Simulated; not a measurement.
Geometry optimisation: input, command and trajectory.

```yaml
crystal:
  lattice:
    - [2.8592079902, 0.0, 0.0]
    - [-1.4296039951, 2.4761467542, 0.0]
    - [0.0, 0.0, 5.6847197007]
  atoms:
    - { symbol: Mo, position: [0.0, 0.0, 0.0] }
    - { symbol: Mo, position: [0.0, 0.0, 0.5] }
    - { symbol: "N", position: [0.6666666667, 0.3333333333, 0.25] }
    - { symbol: "N", position: [0.3333333333, 0.6666666667, 0.75] }
basis:
  ecutwfc: 420
kpoints:
  mp_grid: { grid: [18, 18, 8] }
hamiltonian:
  xc: pbesol
scf:
  occupations: { method: gaussian, width: 0.1 }
output:
  forces: true
  stress: true
  eigenvalues: true
relax:
  adjacent_minimum: "off"
  f_tol: 0.005
  max_steps: 50
  cell: { stress_tol: 0.05 }
```

```bash
dft run input.yaml --threads 1 --pin off --max-ram 2560MiB --backend cpu --events-out ev --progress --plain --runs-dir out
```

Theory: DFT PBEsol, scalar-relativistic, plane waves, PAW.

Of 7 frames 6 are shown, positions in Å and forces in eV/Å; the SCF threshold varies from step to step. Steps run on the plane waves of an earlier cell, with a Pulay correction in the pressure. The basis is chosen afresh for the last frame, the zero of the energies, and at times for earlier ones too; energy and pressure step there, also at an unchanged geometry.

```xyz
4
Lattice="2.8592 0.0000 0.0000 -1.4296 2.4761 0.0000 0.0000 0.0000 5.6847" Properties=species:S:1:pos:R:3:forces:R:3 pbc="T T T" step=1 free_energy_over_end_meV_per_atom=9.08 pressure_GPa=-10.15
Mo    0.0000    0.0000    0.0000    0.0000    0.0000    0.0000
Mo    0.0000    0.0000    2.8424    0.0000    0.0000    0.0000
N     1.4296    0.8254    1.4212    0.0000    0.0000    0.0000
N     0.0000    1.6508    4.2635    0.0000    0.0000    0.0000
4
Lattice="2.8149 0.0000 0.0000 -1.4074 2.4377 0.0000 0.0000 0.0000 5.6501" Properties=species:S:1:pos:R:3:forces:R:3 pbc="T T T" step=2 free_energy_over_end_meV_per_atom=0.50 pressure_GPa=3.35
Mo    0.0000    0.0000    0.0000    0.0000    0.0000    0.0000
Mo    0.0000    0.0000    2.8250    0.0000    0.0000    0.0000
N     1.4074    0.8126    1.4125    0.0000    0.0000    0.0000
N     0.0000    1.6252    4.2376    0.0000    0.0000    0.0000
4
Lattice="2.8331 0.0000 0.0000 -1.4165 2.4535 0.0000 0.0000 0.0000 5.6318" Properties=species:S:1:pos:R:3:forces:R:3 pbc="T T T" step=3 free_energy_over_end_meV_per_atom=-0.67 pressure_GPa=0.00
Mo    0.0000    0.0000    0.0000    0.0000    0.0000    0.0000
Mo    0.0000    0.0000    2.8159    0.0000    0.0000    0.0000
N     1.4165    0.8178    1.4080    0.0000    0.0000    0.0000
N     0.0000    1.6357    4.2239    0.0000    0.0000    0.0000
4
Lattice="2.8310 0.0000 0.0000 -1.4155 2.4517 0.0000 0.0000 0.0000 5.6389" Properties=species:S:1:pos:R:3:forces:R:3 pbc="T T T" step=4 free_energy_over_end_meV_per_atom=-0.71 pressure_GPa=-0.02
Mo    0.0000    0.0000    0.0000    0.0000    0.0000    0.0000
Mo    0.0000    0.0000    2.8195    0.0000    0.0000    0.0000
N     1.4155    0.8172    1.4097    0.0000    0.0000    0.0000
N     0.0000    1.6345    4.2292    0.0000    0.0000    0.0000
4
Lattice="2.8310 0.0000 0.0000 -1.4155 2.4517 0.0000 0.0000 0.0000 5.6389" Properties=species:S:1:pos:R:3:forces:R:3 pbc="T T T" step=5 free_energy_over_end_meV_per_atom=0.00 pressure_GPa=-0.13
Mo    0.0000    0.0000    0.0000    0.0000    0.0000    0.0000
Mo    0.0000    0.0000    2.8195    0.0000    0.0000    0.0000
N     1.4155    0.8172    1.4097    0.0000    0.0000    0.0000
N     0.0000    1.6345    4.2292    0.0000    0.0000    0.0000
4
Lattice="2.8306 0.0000 0.0000 -1.4153 2.4514 0.0000 0.0000 0.0000 5.6384" Properties=species:S:1:pos:R:3:forces:R:3 pbc="T T T" step=7 free_energy_over_end_meV_per_atom=0.00 pressure_GPa=0.00
Mo    0.0000    0.0000    0.0000    0.0000    0.0000    0.0000
Mo    0.0000    0.0000    2.8192    0.0000    0.0000    0.0000
N     1.4153    0.8171    1.4096    0.0000    0.0000    0.0000
N     0.0000    1.6343    4.2288    0.0000    0.0000    0.0000
```

Time: 32 s on 1 thread of Intel(R) Xeon(R) 6975P-C (Granite Rapids) (shared host), peak memory 0.49 GiB.